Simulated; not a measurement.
The system is EuGe3Pt.

```
CELL_PARAMETERS angstrom
-2.23165 2.23165 5.03125
2.23165 -2.23165 5.03125
2.23165 2.23165 -5.03125
ATOMIC_POSITIONS crystal
Pt 0.64751 0.64751 0.00000
Eu 0.00000 0.00000 0.00000
Ge 0.25688 0.75688 0.50000
Ge 0.75688 0.25688 0.50000
Ge 0.40450 0.40450 0.00000
```

Base run:

```yaml
Program: an electronic-structure code
Functional: PBEsol
Potentials_or_basis: built-in PAW
Cutoff: "420 eV (not typed: the program's choice for these potentials)"
k_mesh: 8 × 8 × 8
Occupations: fermi-dirac, width 0.05 eV
Spin: collinear spin, random start
Starting_moments: "[0.0, 4.29, 0.0, 0.0, 0.0] μB"
```

Its results: band gap on the k mesh none (metal or under the smearing width); pressure -1.9 GPa; largest force 0.154 eV/Å.

The run is repeated on the same cell with these changes: spin from collinear spin, random start to no spin polarisation. What comes out?

Band gap on the k mesh none (metal or under the smearing width); pressure -4.2 GPa; largest force 0.319 eV/Å.

Caveats: without U or exact exchange the f levels are misplaced, which can close gaps and shift moments and volumes; the PAW data sets come from PBE, with cores solved anew for the run's functional, which leaves a small shift of forces and pressure.

Run times: of two timed runs behind this (PBEsol single point; inputs of 5 atoms), the shorter took 42 s of wall time and the longer 77 s, on one thread of Intel Xeon at 2.3 GHz. Launch command: `dft run input.yaml --threads 1 --pin off --max-ram 3584MiB --backend cpu --events-out ev --progress --plain --runs-dir out`. The hosts were shared, so the times are rough. The program was a development build.
